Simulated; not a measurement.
The calculation used DFT PBE, scalar-relativistic, plane waves, PAW. All cells share a 420 eV cutoff and Γ-centred k meshes spaced at most about 0.3 Å⁻¹ (2π included). No spin polarisation.

Temperature and zero-point effects are left out.

Two forms of Bi2Te2S were relaxed alike.

A.

```
CELL_PARAMETERS angstrom
9.31142 -2.21937 0.00000
9.31142 2.21937 0.00000
-0.81088 0.00000 4.41531
ATOMIC_POSITIONS crystal
Bi 0.86171 0.86171 0.89144
Bi 0.13829 0.13829 0.10856
Te 0.67506 0.67506 0.67380
Te 0.32494 0.32494 0.32620
S 0.00000 0.00000 0.00000
```

B.

```
CELL_PARAMETERS angstrom
2.15714 1.24543 10.41989
-2.15714 1.24543 10.41989
0.00000 -2.49085 10.41989
ATOMIC_POSITIONS crystal
Bi 0.60168 0.60168 0.60168
Bi 0.40397 0.40397 0.40397
Te 0.00400 0.00400 0.00400
Te 0.21156 0.21156 0.21156
S 0.77879 0.77879 0.77879
```

Task: Which is lower in energy, and by how much?

Result: B is lower, by 175 meV/atom. A has space group C2/m (No. 12), 36.5 Å³/atom and a gap of 0.14 eV on its mesh; B has space group R3m (No. 160), 33.6 Å³/atom and a gap of 1.03 eV. In A, Bi is surrounded by 1 S at 2.53 Å, 2 Te at 3.11 Å and 3 Te at 3.35–3.44 Å; Te is surrounded by 2 Bi at 3.11 Å and 3 Bi at 3.35–3.44 Å; around S lie 2 Bi at 2.53 Å. In B, Bi on its first site has 3 Te at 3.06 Å and 3 Te at 3.29 Å; Te on its first site has 6 Bi at 3.25–3.29 Å; S has 3 Bi at 2.81 Å; 2 more sites not described. Origin: A and B, each reached from a Materials Project cell. The lowest form computed isn't among them: it has space group R-3m (No. 166), 34.0 Å³/atom, is reached from a cell as deposited in COD and lies 49 meV/atom below the best shown.

No dispersion correction is applied, so the spacing and binding between layers, chains or molecules are poorly described (R3m), and this can change margins and order among such cells. These runs have no spin–orbit coupling, which can matter for Bi and Te. Kohn–Sham gaps at this level usually fall short of measured ones. The missing spin–orbit coupling can work the other way here. Some types were kept out of the candidates beforehand, so the set may lack a known form.
